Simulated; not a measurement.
**MnS: the effect of functional**

The system is MnS.

```
Mn S
1.0
     0.00000    2.60450    2.60450
     2.60450    0.00000    2.60450
     2.60450    2.60450    0.00000
Mn S
1 1
Direct
  0.00000 0.00000 0.00000
  0.50000 0.50000 0.50000
```

Alike in all runs:

* Program: an electronic-structure code
* Task: band structure
* Potentials or basis: all-electron LAPW, scalar-relativistic
* Cutoff: 217 eV (chosen from the basis error)
* Basis error allowed: 0.001 eV/atom
* k mesh: 9 × 9 × 9
* Occupations: fermi-dirac, width 0.05 eV
* Spin: collinear spin, ferromagnetic start
* Starting moments: [4.0, 0.0] μB

```tsv
functional	pressure (GPa)	moment (μB)
PBEsol	-7.3	4.69
LDA	?	?
r2SCAN	0.5	4.98
PBE	-2.9	4.71
```

Question: What does the run with functional LDA give?

Answer: Pressure -11.6 GPa; moment 4.57 μB.

Caveats: a cell with one magnetic atom can't hold antiferromagnetic order, which such compounds often take.

Timing: 4 timed runs behind this (inputs of 2 atoms) took 13 to 26 s of wall time each, on 2 threads of Arm Neoverse V2. For example: LDA band structure, 13 s; r2SCAN band structure, 26 s. Each time covers all that its run computed. The hosts were shared with other jobs. The program was a development build.
